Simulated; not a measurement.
**Debugging a calculation of Al₃Cu**

Intended: Al₃Cu, PBEsol, plane waves and PAW. The input:

```yaml
crystal:
  lattice:
    - [2.7784054294, 0.0, 0.0]
    - [0.0, 2.7784054294, 0.0]
    - [0.0, 0.0, 7.51340341]
  atoms:
    - { symbol: Al, position: [0.0, 0.0, 0.5] }
    - { symbol: Al, position: [0.5, 0.5, 0.22611551] }
    - { symbol: Al, position: [0.5, 0.5, 0.77388449] }
    - { symbol: Cu, position: [0.0, 0.0, 0.0] }
basis:
  ecutwfc: 420
kpoints:
  mp_grid: { grid: [16, 16, 6] }
hamiltonian:
  xc: pbesol
scf:
  occupations: { method: gaussian, width: 0.1 }
  max_iter: 12
  convergence: { dr2_threshold: "1e-19 eV" }
output:
  forces: true
  stress: true
  eigenvalues: true
```

Command:

```bash
dft run input.yaml --threads 1 --pin off --max-ram 2560MiB --backend cpu --events-out ev --progress --plain --runs-dir out
```

From the log (HF is the Harris–Foulkes energy, dr2 the density residual in eV):

```text
Pseudopotential: Al, paw, valence charge 3, recommended cutoff 420 eV (normal)
Pseudopotential: Cu, paw, valence charge 19, recommended cutoff 420 eV (normal)
Crystal: 4 atoms, lattice volume = 58.000 Å³
Basis set: ecut = 420 eV, 1157 PW (Γ), exchange–correlation on 40×40×108 points (8 copies of the dense FFT grid, shifted against one another)
Bands: 18, of which v1, the nominal top of the filled ones, is band 14 counted from 1 (13 counted from 0)
Symmetry: 16 space group operations
Space group: P4/mmm (ITA 123), of the structure as read, at distance tolerance 3.9e-5 Å
k-points: 180 of 1536
PAW frozen core: Al, regenerated for the run's functional, and the local potential with it (the file was generated under x = pbe(κ = 0.804, μ = 0.2195), c = pbe(β = 0.0667))
PAW frozen core: Cu, regenerated for the run's functional, and the local potential with it (the file was generated under x = pbe(κ = 0.804, μ = 0.2195), c = pbe(β = 0.0667))
Initial density: superposition of atomic densities, corrected by the library's trained network
SCF iter   1: HF=-8162.790336 eV  Δρ=8.57e-3  dr2=3.21e-2
SCF iter   2: HF=-8162.784671 eV  Δρ=1.65e-3  dr2=1.11e-2
SCF iter   3: HF=-8162.783771 eV  Δρ=1.21e-3  dr2=4.56e-3
SCF iter   4: HF=-8162.783140 eV  Δρ=2.73e-4  dr2=3.71e-4
   ...
SCF iter  10: HF=-8162.783188 eV  Δρ=1.35e-8  dr2=1.74e-13
SCF iter  11: HF=-8162.783188 eV  Δρ=2.55e-9  dr2=2.69e-15
SCF iter  12: HF=-8162.783188 eV  Δρ=7.41e-10  dr2=2.56e-16
Error: did not converge after 12 iterations: dr2 = 2.56e-16 (threshold 1.00e-19), under the density mixer `msr1`, which `scf.mixing.algorithm: auto` chose by the deck's other keys (type `scf.mixing.algorithm: msr1` to keep it); raise `scf.max_iter`, which need not help a stalled SCF …
```

**Question.** What is wrong, and how is it cured?

**Answer.** The fault is an SCF threshold too tight for the iterations allowed. The residual can't fall so far within the iterations allowed. The cure is the default threshold.

Fix:

```diff
 scf:
-  max_iter: 12
-  convergence: { dr2_threshold: "1e-19 eV" }
```

With the mended input the run converges and gives a pressure of 0.92 GPa, a largest force of 0.222 eV/Å, no gap.

Time of the mended run: 14 s on 1 thread of Intel(R) Xeon(R) Platinum 8175M CPU @ 2.50GHz (Skylake/Cascade Lake), with other jobs on the host, peak memory 0.5 GiB.